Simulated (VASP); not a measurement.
AlP:

```xyz
2
Lattice="0.0000 2.7255 2.7255 2.7255 0.0000 2.7255 2.7255 2.7255 0.0000" Properties=species:S:1:pos:R:3 pbc="T T T"
P     4.0882    4.0882    4.0882
Al    0.0000    0.0000    0.0000
```

Base run:

```yaml
Program: VASP 6.6.1
Functional: TB-mBJ
Potentials_or_basis: VASP PAW PBE potentials, release 64 (P, Al)
Cutoff: 520 eV
k_mesh: 8 × 8 × 8
Occupations: gaussian, width 0.02 eV
Spin: no spin polarisation
```

Its results: band gap on the k mesh 2.39 eV, indirect (least direct gap 4.31 eV).

Q: The run is repeated on the same cell with these changes: functional from TB-mBJ to PBEsol; further incar settings from ALGO = Normal; EDIFF = 1e-07 to ALGO = Fast; EDIFF = 1e-07. What comes out?

A: Band gap on the k mesh 1.43 eV, indirect (least direct gap 3.25 eV).

Wall-clock times with 2 atoms in the input: PBEsol band structure, 15 s; TB-mBJ band structure, 34 s. They ran on one MPI rank of AMD EPYC 9R45 (Zen 5). This isn't a like-for-like benchmark. The hosts were shared with other jobs.
